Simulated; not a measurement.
# Calculated ⁷⁵As NMR of the central transition for GaAsO4

Cell: a refined structure from the COD, its atoms then relaxed with PBE in this cell.

Space group P3_121 (No. 152); a = 5.0250, c = 11.4080 Å, γ = 120.00°.

```csv
site,Wyckoff,site symmetry,x,y,z
Ga,3a,.2.,0.4483,0.0000,0.3333
As,3b,.2.,0.4476,0.0000,0.8333
O7,6c,1,0.3933,0.3204,0.3809
O13,6c,1,0.3934,0.2980,0.8700
```

One atom of each set is listed.

Level of theory: DFT, PBE, plane waves and PAW, scalar-relativistic, 420 eV cutoff, Γ-centred 5×5×2 k-points, Fermi–Dirac smearing 0.02 eV.

⁷⁵As has I = 3/2 and Q = 311.0 mb (Pyykkö 2018); at 9.4 T its Larmor frequency is ν₀ = 68.8 MHz. Only the quadrupole interaction is simulated: positions count from each site's isotropic chemical shift, and J coupling is left out, as are shift anisotropy and dipolar coupling, which fast spinning averages.

Simulated pattern of one As site (fast magic-angle spinning, Gaussian broadening 1 kHz):

| offset (kHz) | height |
| --- | --- |
| -26.93 | 0 |
| -26.22 | 1 |
| -25.51 | 5 |
| -24.79 | 8 |
| -24.08 | 9 |
| -23.37 | 9 |
| -22.66 | 9 |
| -21.95 | 10 |
| -21.23 | 11 |
| -20.52 | 19 |
| -19.81 | 27 |
| -19.10 | 30 |
| -18.38 | 32 |
| -17.67 | 34 |
| -16.96 | 36 |
| -16.25 | 39 |
| -15.54 | 44 |
| -14.82 | 57 |
| -14.11 | 93 |
| -13.40 | 100 |
| -12.69 | 81 |
| -11.98 | 73 |
| -11.26 | 71 |
| -10.55 | 71 |
| -9.84 | 74 |
| -9.13 | 82 |
| -8.41 | 96 |
| -7.70 | 90 |
| -6.99 | 73 |
| -6.28 | 63 |
| -5.57 | 58 |
| -4.85 | 53 |
| -4.14 | 50 |
| -3.43 | 47 |
| -2.72 | 44 |
| -2.01 | 42 |
| -1.29 | 35 |
| -0.58 | 14 |
| 0.13 | 1 |
| 0.84 | 0 |

(1) Which |C_Q| and η does the pattern imply?

## Answers

(1) The pattern spans 24.8 kHz before broadening and its centre of gravity is at -10.7 kHz, which fixes P_Q; the places of the horns and steps fix η. That gives P_Q = 5.42 MHz, |C_Q| = 5.18 MHz and η = 0.53. The sign of C_Q can't be read from the pattern.

A run of the calculation behind this (18 atoms in its input) took 92 s on one thread of Intel Xeon Platinum 8488C (Sapphire Rapids). Command: `dft run input.yaml --threads 1 --pin off --max-ram 2560MiB --backend cpu --events-out ev --progress --plain --runs-dir out`. The host was shared, and the program was a development build.
